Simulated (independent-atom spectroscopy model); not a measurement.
# Ion backscattering of KBiS₂

Material: KBiS₂, density 4.77 g/cm³ (from a cell in the Crystallography Open Database). Calculated for a thin film: kinematic factor at the mean atomic weight, Rutherford cross section in the laboratory frame with L'Ecuyer screening, area = atoms × cross section. Energy loss, isotope splitting and nuclear resonances are left out, resolution is ideal, and atoms about as light as the ion give no peak.

Input settings:

```yaml
task: "rbs"
elements: ["K", "Bi", "S"]
counts: [1, 1, 2]
density: 4.77   # g/cm^3
ion: "He"
ion_energy: 2.3   # MeV
scattering_angle: 120   # deg
```

Conditions: 2.3 MeV ⁴He ions, scattering angle 120°.

```tsv
energy (keV)	assignment	relative intensity	kinematic factor	cross section (b/sr)
1578	S	7.4	0.6861	0.437
1690	K	5.3	0.7347	0.620
2172	Bi	100.0	0.9442	11.8
```

Q: How do the shares of the listed intensity compare with the atomic fractions?

A: Bi: 88.8 % of the intensity, 25.0 % of the atoms; S: 6.6 % of the intensity, 50.0 % of the atoms; K: 4.7 % of the intensity, 25.0 % of the atoms. The Rutherford cross section grows roughly as Z².
